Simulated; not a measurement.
# SrCrO3: magnetic order and moments, part 3 of 4

The task, for SrCrO3: find which magnetic order is lowest.

DFT PBE, scalar-relativistic, plane waves, PAW for the base; runs at other levels say so in their headings and inputs. Steps at another level of theory say so in their titles or inputs.

**7. Magnetic start with r2SCAN: ferromagnetic**

input.yaml reads:

```yaml
crystal:
  lattice:
    - [3.893204, 0.0, 0.0]
    - [0.0, 3.893204, 0.0]
    - [0.0, 0.0, 3.893204]
  atoms:
    - { symbol: Sr, position: [0.5, 0.5, 0.5] }
    - { symbol: Cr, position: [0.0, 0.0, 0.0], spin: 3.0 }
    - { symbol: O, position: [0.5, 0.0, 0.0] }
    - { symbol: O, position: [0.0, 0.5, 0.0] }
    - { symbol: O, position: [0.0, 0.0, 0.5] }
basis:
  ecutwfc: 500
kpoints:
  mp_grid: { grid: [10, 10, 10] }
hamiltonian:
  xc: r2scan
scf:
  occupations: { method: gaussian, width: 0.1 }
  lower_state_search: "off"
output:
  forces: true
  stress: true
  eigenvalues: true
  populations: true
magnetization:
  spin_polarized: true
```

Started as:

```bash
$ dft run input.yaml --threads 1 --pin off --max-ram 2560MiB --backend cpu --events-out ev --progress --plain --runs-dir out
```

The program printed:

```text
Warning: RAYON_NUM_THREADS=1 ignored (pool sized by the plan → 1); use --threads N
Engine: dft, aarch64-unknown-linux-gnu
Pseudopotentials: kind: paw
Pseudopotential: Sr, paw, valence charge 10, recommended cutoff 500 eV (meta_gga), Sr.paw
Pseudopotential: Cr, paw, valence charge 14, recommended cutoff 500 eV (meta_gga), Cr.paw
Pseudopotential: O, paw, valence charge 6, recommended cutoff 500 eV (meta_gga), O.paw
Functional definition: r2SCAN
  parameter k0 = 0.174
  parameter k1 = 0.065
  parameter a1 = 4.9479
  exchange = r2scan_x(k0 = k0, k1 = k1, a1 = a1)
  correlation = r2scan_c
Crystal: 5 atoms, lattice volume = 59.009 Å³
Basis set: ecut = 500 eV, 1503 PW (Γ), exchange–correlation on 120×120×120 points (64 copies of the dense FFT grid, shifted against one another)
Bands: 28, of which v1, the nominal top of the filled ones, is band 21 counted from 1 (20 counted from 0)
Symmetry: 48 space group operations
Space group: Pm-3m (ITA 221), of the structure as read, at distance tolerance 3.9e-5 Å
Magnetic group: BNS 221.92 (UNI 1594), of the structure as read, at distance tolerance 3.9e-5 Å
k-points: 56 of 1000
Non-local potential: Sr, projectors of the file, l = 0: 3, l = 1: 2, l = 2: 2
Non-local potential: Cr, projectors of the file, l = 0: 3, l = 1: 2, l = 2: 3, l = 3: 1
Non-local potential: O, projectors of the file, l = 0: 2, l = 1: 2, l = 2: 1
PAW form: soft (Blöchl's): semilocal exchange-correlation on the pseudo side does not see the compensation charge
PAW frozen core: Sr, regenerated for the run's functional (the file was generated under x = pbe(κ = 0.804, μ = 0.2195149727645171), c = pbe(β = 0.06672455060314922))
PAW frozen core: Cr, regenerated for the run's functional (the file was generated under x = pbe(κ = 0.804, μ = 0.2195149727645171), c = pbe(β = 0.06672455060314922))
PAW frozen core: O, regenerated for the run's functional (the file was generated under x = pbe(κ = 0.804, μ = 0.2195149727645171), c = pbe(β = 0.06672455060314922))
PAW one-centre angular grid: Sr, 302 points (default); XC on 160 Gauss nodes
PAW one-centre angular grid: Cr, 590 points (default); XC on 160 Gauss nodes
PAW one-centre angular grid: O, 302 points (default); XC on 160 Gauss nodes
Initial density: superposition of atomic densities (chi_scale 0.1, normalization cell, long waves kept (reshape's long-wave potential 0.00 eV rms))
Starting moments: Σ|m| = 3 μB on 1 of 5 sites
Initial wavefunctions: pseudopotential atomic-orbital guess
Functional: x = r2scan, c = r2scan; τ floored in thin density (d = 2e-4 eV/Å³)
SCF iter   1: F=-8642.761634 eV  HF=-8650.074509 eV  |F-HF|=7.31e0  |Δ(HF+E_count)|=         —  Δρ=7.63e-2 (↑7.63e-2 ↓4.16e-2)  dr2=9.54e0  dr2_τ=1.50e-1  dr2_m=3.60e-1  M=2.000 μB ∫|m|=2.218 μB  β_m=0.30  ethr=3.10e-3  ⟨swp⟩=7.2  Hψ=15942  notcnv=0
preconditioner: auto → Kerker (q_TF=auto, 2.578 Å⁻¹)  [metal: Δε(μ)=0.020 eV  Ē_g=14.207 eV  σ=0.100 eV  W_gap=0.11  n_scr=18 (ndim 8)  ℏωp=27.3 eV  f_vac=0.000  D(μ)=4.06/eV (n_scr^D=32)]
spin=Collinear: Kerker preconditioning applied to the charge; magnetization (m = ρ↑ − ρ↓) channel mixes plain (no charge-response kernel on spin).
SCF iter   2: F=-8647.639125 eV  HF=-8649.173985 eV  |F-HF|=1.53e0  |Δ(HF+E_count)|=   9.01e-1  Δρ=4.15e-2 (↑4.15e-2 ↓2.23e-2)  dr2=2.54e0  dr2_τ=2.12e-2  dr2_m=1.83e-1  M=2.000 μB ∫|m|=2.322 μB  β_m=0.98  ethr=3.10e-3  ⟨swp⟩=2.5  Hψ=7417  notcnv=0  defer=227
Mixer restart at iter 2: flushing history
spin-set hold released at iteration 2 (the charge has settled, or the pull on large starting moments outlasts its swing): the magnetisation degrees of freedom join the quasi-Newton model from the next iteration; the mixer history was flushed
SCF iter   3: F=-8648.541321 eV  HF=-8649.132934 eV  |F-HF|=5.92e-1  |Δ(HF+E_count)|=   4.11e-2  Δρ=1.93e-2 (↑1.90e-2 ↓1.93e-2)  dr2=1.06e0  dr2_τ=1.01e-2  dr2_m=4.24e-3  M=2.000 μB ∫|m|=2.279 μB  β_m=0.73  ethr=3.10e-3  ⟨swp⟩=2.1  Hψ=4782  notcnv=0  defer=229  κ⁻¹=1.0e0(r=1)
SCF iter   4: F=-8648.820676 eV  HF=-8649.053831 eV  |F-HF|=2.33e-1  |Δ(HF+E_count)|=   7.91e-2  Δρ=1.29e-2 (↑1.06e-2 ↓1.29e-2)  dr2=4.19e-1  dr2_τ=3.97e-3  dr2_m=6.11e-3  M=2.000 μB ∫|m|=2.234 μB  β_m=1.20  ethr=2.52e-3  ⟨swp⟩=2.4  Hψ=4532  notcnv=0  defer=225  κ⁻¹=8.8e-2(r=2)
SCF iter   5: F=-8648.970508 eV  HF=-8648.986637 eV  |F-HF|=1.61e-2  |Δ(HF+E_count)|=   6.72e-2  Δρ=4.87e-3 (↑4.56e-3 ↓4.87e-3)  dr2=5.18e-2  dr2_τ=8.07e-4  dr2_m=4.87e-4  M=2.000 μB ∫|m|=2.195 μB  β_m=1.20  ethr=9.99e-4  ⟨swp⟩=3.1  Hψ=6199  notcnv=0  defer=233  κ⁻¹=8.3e-3(r=3)
SCF iter   6: F=-8648.978872 eV  HF=-8648.981726 eV  |F-HF|=2.85e-3  |Δ(HF+E_count)|=   4.91e-3  Δρ=3.74e-3 (↑3.74e-3 ↓3.43e-3)  dr2=2.51e-2  dr2_τ=3.94e-4  dr2_m=1.29e-4  M=2.000 μB ∫|m|=2.199 μB  β_m=1.20  ethr=1.23e-4  ⟨swp⟩=2.8  Hψ=5563  notcnv=0  defer=230  κ⁻¹=5.1e-3(r=4)
SCF iter   7: F=-8648.982092 eV  HF=-8648.982329 eV  |F-HF|=2.38e-4  |Δ(HF+E_count)|=   6.03e-4  Δρ=1.54e-3 (↑1.54e-3 ↓1.45e-3)  dr2=4.30e-3  dr2_τ=1.07e-4  dr2_m=3.86e-5  M=2.000 μB ∫|m|=2.196 μB  β_m=1.20  ethr=5.98e-5  ⟨swp⟩=2.0  Hψ=5271  notcnv=0  defer=229  κ⁻¹=1.3e-3(r=5)
SCF iter   8: F=-8648.982667 eV  HF=-8648.982289 eV  |F-HF|=3.78e-4  |Δ(HF+E_count)|=   4.04e-5  Δρ=9.62e-4 (↑9.42e-4 ↓9.62e-4)  dr2=1.48e-3  dr2_τ=4.32e-5  dr2_m=1.53e-5  M=2.000 μB ∫|m|=2.196 μB  β_m=1.20  ethr=1.02e-5  ⟨swp⟩=2.5  Hψ=4854  notcnv=0  defer=229  κ⁻¹=4.8e-4(r=6)
SCF iter   9: F=-8648.982997 eV  HF=-8648.982802 eV  |F-HF|=1.95e-4  |Δ(HF+E_count)|=   5.13e-4  Δρ=4.41e-4 (↑4.31e-4 ↓4.41e-4)  dr2=3.48e-4  dr2_τ=9.39e-6  dr2_m=3.14e-6  M=2.000 μB ∫|m|=2.198 μB  β_m=1.20  ethr=3.52e-6  ⟨swp⟩=2.0  Hψ=5689  notcnv=0  defer=228  κ⁻¹=1.7e-4(r=7)
SCF iter  10: F=-8648.983073 eV  HF=-8648.983056 eV  |F-HF|=1.77e-5  |Δ(HF+E_count)|=   2.54e-4  Δρ=3.27e-4 (↑3.27e-4 ↓2.42e-4)  dr2=1.51e-4  dr2_τ=3.23e-6  dr2_m=3.85e-6  M=2.000 μB ∫|m|=2.199 μB  β_m=1.20  ethr=8.28e-7  ⟨swp⟩=2.3  Hψ=5036  notcnv=0  defer=228  κ⁻¹=1.2e-5(r=8)
SCF iter  11: F=-8648.983109 eV  HF=-8648.983119 eV  |F-HF|=9.79e-6  |Δ(HF+E_count)|=   6.32e-5  Δρ=1.16e-4 (↑1.16e-4 ↓1.00e-4)  dr2=2.18e-5  dr2_τ=5.28e-7  dr2_m=1.67e-7  M=2.000 μB ∫|m|=2.199 μB  β_m=1.20  ethr=3.60e-7  ⟨swp⟩=1.5  Hψ=4331  notcnv=0  defer=228  κ⁻¹=1.0e-5(r=8)
SCF iter  12: F=-8648.983125 eV  HF=-8648.983115 eV  |F-HF|=9.86e-6  |Δ(HF+E_count)|=   4.05e-6  Δρ=4.81e-5 (↑4.81e-5 ↓4.50e-5)  dr2=3.17e-6  dr2_τ=8.56e-8  dr2_m=2.19e-8  M=2.000 μB ∫|m|=2.199 μB  β_m=1.20  ethr=5.19e-8  ⟨swp⟩=2.5  Hψ=5232  notcnv=0  defer=228  κ⁻¹=2.4e-6(r=8)
SCF iter  13: F=-8648.983125 eV  HF=-8648.983120 eV  |F-HF|=5.48e-6  |Δ(HF+E_count)|=   5.02e-6  Δρ=5.27e-5 (↑5.27e-5 ↓3.69e-5)  dr2=3.52e-6  dr2_τ=6.59e-8  dr2_m=4.94e-8  M=2.000 μB ∫|m|=2.200 μB  β_m=1.20  ethr=7.56e-9  ⟨swp⟩=2.0  Hψ=5127  notcnv=0  defer=227  κ⁻¹=8.4e-6(r=8)
SCF iter  14: F=-8648.983126 eV  HF=-8648.983127 eV  |F-HF|=1.35e-7  |Δ(HF+E_count)|=   6.65e-6  Δρ=1.02e-5 (↑1.02e-5 ↓8.23e-6)  dr2=1.59e-7  dr2_τ=2.68e-9  dr2_m=3.90e-9  M=2.000 μB ∫|m|=2.200 μB  β_m=1.20  ethr=7.56e-9  ⟨swp⟩=2.0  Hψ=5180  notcnv=0  defer=227  κ⁻¹=2.5e-6(r=8)
SCF iter  15: F=-8648.983126 eV  HF=-8648.983126 eV  |F-HF|=2.32e-7  |Δ(HF+E_count)|=   3.11e-7  Δρ=5.23e-6 (↑5.03e-6 ↓5.23e-6)  dr2=2.99e-8  dr2_τ=1.43e-9  dr2_m=3.09e-10  M=2.000 μB ∫|m|=2.200 μB  β_m=1.20  ethr=2.38e-10  ⟨swp⟩=10.8  Hψ=13002  notcnv=0  κ⁻¹=3.3e-6(r=8)
SCF iter  16: F=-8648.983127 eV  HF=-8648.983126 eV  |F-HF|=4.11e-8  |Δ(HF+E_count)|=   2.76e-7  Δρ=2.87e-6 (↑2.87e-6 ↓2.70e-6)  dr2=7.34e-9  dr2_τ=3.26e-10  dr2_m=3.00e-10  M=2.000 μB ∫|m|=2.200 μB  ethr=7.12e-11  ⟨swp⟩=4.4  Hψ=10785  notcnv=0
SCF 1 converged in 16 iterations: F = -8648.983127 eV  dr2 = 7.34e-9
this state was not tested for a lower state beside it, because the mixer in use, unlike msr1, does not test its closes by its own steps (another_mixer; see scf.mixing.algorithm and scf.lower_state_search)
SCF converged after 16 iterations
Magnetization: 2.0000 μB (22.0000 up, 20.0000 down)
Absolute magnetization: 2.2034 μB (∫|ρ↑−ρ↓|, with the PAW one-centre terms)
Spin contamination: 0.0882 ħ² per cell (⟨S²⟩ above its minimum at these occupations)
Per-site moments (μB) at R_I (Å): [(-0.0001435033676988259, 1.135575766438819), (1.7628601478647545, 0.802973325), (-0.026479162514393664, 0.802973325), (-0.026479162514394864, 0.802973325), (-0.026479162514394552, 0.802973325)]
Free energy (F): -8648.983127 eV
Harris-Foulkes:  -8648.983126 eV  (|F-HF|=4.11e-8)
Internal energy: -8648.956802 eV  (E = F + TS)
E sigma→0 (E₀):  -8648.969964 eV
Entropy (-TS):   -0.026324 eV (-5.265 meV/atom)
Fermi energy:    10.191510 eV
--- Per-component energies (eV) ---
  E_band       = -328.372947
  E_kinetic    = 1111.904001
  E_local      = -3222.240454  (includes V_loc(G=0)·N_el)
  E_nonlocal   = 419.401779
  E_hartree    = 1203.660666
  E_xc         = -521.940620
  E_vxc        = -694.970483  (∫ρ·V_xc dr)
  E_paw        = -4394.224028  (= ΣΔE_a)
  E_vpaw       = -391.902813  (= ΣTr[D̂ρ^β])
  E_aug_tail   = 0.003296  (compensation charges beyond the density's cutoff)
  E_vtau       = 42.108167  (kinetic-family band-sum trace: ∫τ·v_τ [+ j·A + Jᵃ·Aᵃ] dr)
  E_ewald      = -3245.007256
  E_core_change = -0.514187  (= ΣΔE_core)
  E_smearing   = -0.026324  (= −TS)
  E_closure    = -0.000000  (closes the sum)
  Σ components = -8648.983127   (vs F -8648.983127, Δ=0.00e0)
--- Forces (eV/Å), atoms counted from 1 ---
  atom   1  Sr     0.00000000    -0.00000000    -0.00000000
  atom   2  Cr    -0.00000000    -0.00000000    -0.00000000
  atom   3  O      0.00000000    -0.00000000     0.00000000
  atom   4  O      0.00000000    -0.00000000    -0.00000000
  atom   5  O      0.00000000     0.00000000    -0.00000000
  max |Σ_I F_I| component: 1.73e-29 eV/Å
--- Stress (GPa, compression-positive) ---
      -10.036973       0.000000      -0.000000
        0.000000     -10.036973       0.000000
       -0.000000       0.000000     -10.036973
  P = ⅓ Tr σ = -10.0370 GPa (-100.370 kbar)
--- Band table (eV; the first three rows and the last of 112) ---
  k-point 0 ↑: bands = ["-66.2582", "-36.3547", "-36.3547", "-36.3547", "-24.1006", "-9.1783", "-7.9338", "-7.9338", "-5.4800", "-5.4800", "-5.4800", "6.0422", "6.0422", "6.0422", "8.1688", "8.1688", "8.1688", "8.2938", "8.2938", "8.2938", "9.0681", "9.0681", "9.0681", "11.0905", "11.0905", "15.6718", "15.6718", "16.6873"]
  k-point 1 ↑: bands = ["-66.2582", "-36.3557", "-36.3546", "-36.3546", "-24.0982", "-9.1710", "-7.9572", "-7.9302", "-5.4748", "-5.4748", "-5.4268", "5.8874", "6.0363", "6.0363", "7.7139", "7.7139", "8.1728", "8.2107", "8.6202", "8.6202", "8.6835", "9.1864", "9.1864", "11.0914", "11.5046", "15.8393", "15.8489", "16.9251"]
  k-point 2 ↑: bands = ["-66.2582", "-36.3582", "-36.3545", "-36.3545", "-24.0919", "-9.1628", "-7.9971", "-7.9211", "-5.4610", "-5.4610", "-5.2970", "5.4918", "6.0255", "6.0255", "7.2245", "7.2245", "8.0059", "8.0267", "8.1830", "8.7007", "8.7007", "9.5674", "9.5674", "11.0936", "12.2355", "16.3059", "16.3118", "17.5892"]
  k-point 55 ↓: bands = ["-63.4671", "-33.5696", "-33.5696", "-33.5696", "-24.0378", "-7.9678", "-7.9678", "-7.9678", "-5.7377", "-5.7377", "-5.7377", "3.9905", "5.0605", "5.0605", "5.8521", "5.8521", "5.8521", "9.4758", "9.4758", "9.4758", "13.5518", "13.5518", "13.5518", "16.2927", "16.2927", "17.3571", "17.3571", "17.3571"]
--- Löwdin populations: 5 sites ---
  site symbol       q [e]    m [muB]
     0     Sr      8.2442     0.0158
     1     Cr     12.7196     2.0162
     2      O      6.8969    -0.0283
     3      O      6.8969    -0.0283
     4      O      6.8969    -0.0283
  spilling = 0.008225 (of n_electrons = 42.000000)
```

Run time: 49 s. Hardware: 1 thread of Arm Neoverse V1, shared host; peak memory 0.57 GiB.

Read-out: -1729.7940 eV/atom at zero smearing, pressure -10.04 GPa and no gap on the mesh. Site moments in spheres: Cr +1.76 μB; cell moment 2.00 μB. The log warns that the state wasn't tested for a lower one.

[end of part 3 of 4]
